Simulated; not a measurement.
Input and command of a plane-wave DFT calculation:

```yaml
crystal:
  lattice:
    - [3.40520362, 0.0, 0.0]
    - [0.0, 3.40520362, 0.0]
    - [0.0, 0.0, 4.86713862]
  atoms:
    - { symbol: Na, position: [0.5, 0.5, 0.5] }
    - { symbol: Bi, position: [0.0, 0.0, 0.0] }
basis:
  ecutwfc: 420
kpoints:
  mp_grid: { grid: [16, 16, 12] }
hamiltonian:
  xc: pbe
scf:
  occupations: { method: gaussian, width: 0.1 }
output:
  forces: true
  stress: true
  eigenvalues: true
relax:
  adjacent_minimum: "off"
  f_tol: 0.01
  max_steps: 80
  cell: { stress_tol: 0.05 }
```

```bash
dft run input.yaml --threads 1 --pin off --max-ram 2560MiB --backend cpu --events-out ev --progress --plain --runs-dir out
```

Processor: Arm Neoverse V1, 1 thread, on a host shared with other jobs.

How long does it run, and how much memory does it take?

About 84 s on 1 thread of Arm Neoverse V1, on a shared host, peak memory 0.52 GiB. It solves 16 bands at 315 k points (the mesh reduced by the symmetry that the task leaves, which can be less than the crystal's) with about 1133 plane waves (on the last cell), in 30 SCF iterations over 5 ionic steps.
